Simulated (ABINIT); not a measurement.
The system is TaC.

```
Ta C
1.0
     0.00000    2.22300    2.22300
     2.22300    0.00000    2.22300
     2.22300    2.22300    0.00000
Ta C
1 1
Cartesian
  0.0000 0.0000 0.0000
  2.2230 2.2230 2.2230
```

Base run:

| Item | Value |
| --- | --- |
| Program | ABINIT 10.8.3 (patched build) |
| Functional | WC |
| Potentials or basis | JTH PAW PBE v2.0 |
| Cutoff | 544 eV |
| k mesh | 10 × 10 × 10 |
| Occupations | fermi-dirac, width 0.05 eV |
| Spin | no spin polarisation |

Its results: band gap on the k mesh none (metal or under the smearing width); pressure -0.1 GPa.

Task: After a change of settings the same cell gave: band gap on the k mesh none (metal or under the smearing width); pressure -3.4 GPa. Which change was it?
A. functional from WC to SOGGA
B. functional from WC to PBEsol; k mesh from 10 × 10 × 10 to 6 × 6 × 6
C. functional from WC to PBEsol; k mesh from 10 × 10 × 10 to 8 × 8 × 8
D. functional from WC to PBEsol; spin from no spin polarisation to spin-orbit coupling, no magnetisation

Result: A.

Caveats: the PAW data sets were made with another functional, which shifts forces and pressure a little; spin-orbit coupling is left out, which moves the levels of the heavy elements.

Runs at the PBE level aren't shown here.

Run times: 6 timed runs behind this (inputs of 2 atoms) took 15 s to 3.4 min of wall time each (median 42 s), on one thread of Arm Neoverse V1. For example: PBEsol single point (2 runs), 15 to 18 s each; WC band structure, 34 s; SOGGA band structure, 50 s; PBEsol band structure with spin-orbit coupling, 2.7 min. Each time covers all that its run computed. The hosts were shared, so the times are rough.
